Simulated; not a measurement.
# SnSe under changes of volume

One of the cells (27.271 Å³/atom); the others are scaled copies at fixed shape and fractional positions:

```
CELL_PARAMETERS angstrom
0.00000 3.01000 3.01000
3.01000 0.00000 3.01000
3.01000 3.01000 0.00000
ATOMIC_POSITIONS crystal
Sn 0.00000 0.00000 0.00000
Se 0.50000 0.50000 0.50000
```

Measurements of this composition are mostly on another form, of space group No. 62.

- Program: an electronic-structure code
- Functional: r2SCAN
- Potentials or basis: all-electron LAPW, scalar-relativistic
- Cutoff: 190 eV (chosen from the basis error)
- Basis error allowed: 0.001 eV/atom
- k mesh: 8 × 8 × 8
- Occupations: fermi-dirac, width 0.05 eV
- Spin: no spin polarisation

```csv
volume (Å³/atom),energy over the lowest point (meV/atom),pressure (GPa),gap on the mesh (eV)
25.635,16.75,3.6,0.72
26.180,6.87,2.2,0.65
26.725,1.43,1.0,0.55
27.271,0.00,-0.1,0.46
27.816,2.18,-1.1,0.37
28.362,7.59,-2.0,0.28
28.907,?,?,?
```

**Question.** What does the run at 28.907 Å³/atom give?

**Answer.** Energy over the lowest point 15.91 meV/atom; pressure -2.8 GPa; gap on the mesh 0.20 eV.

Worked out: A Birch-Murnaghan fit of order 3 (a polynomial in V^(-2/3)) to the other rows has its minimum at 27.20 Å³/atom with B0 = V·E''(V) = 53 GPa and B' = 4.3. It gives 15.91 meV/atom at 28.907 Å³/atom, against the run's 15.91, and -dE/dV = -2.8 GPa, against -2.8. A parabola through the other rows of the gap, of slope -5.1 eV per unit of ln V there, extrapolates to 0.18 eV, against the run's 0.20.

Energies are extrapolated to zero smearing.

Caveats: spin-orbit coupling is left out, which moves the levels of the heavy elements.

A mesh can miss the band edges.

Timing: 7 timed runs behind this (r2SCAN single point; inputs of 2 atoms) took 11 to 12 s of wall time each (median 12 s), on one thread of Arm Neoverse V1. Launch command: `dft run input.yaml --threads 1 --pin off --max-ram 3072MiB --backend cpu --events-out ev --progress --plain --runs-dir out`. The hosts were shared, and the program was a development build.
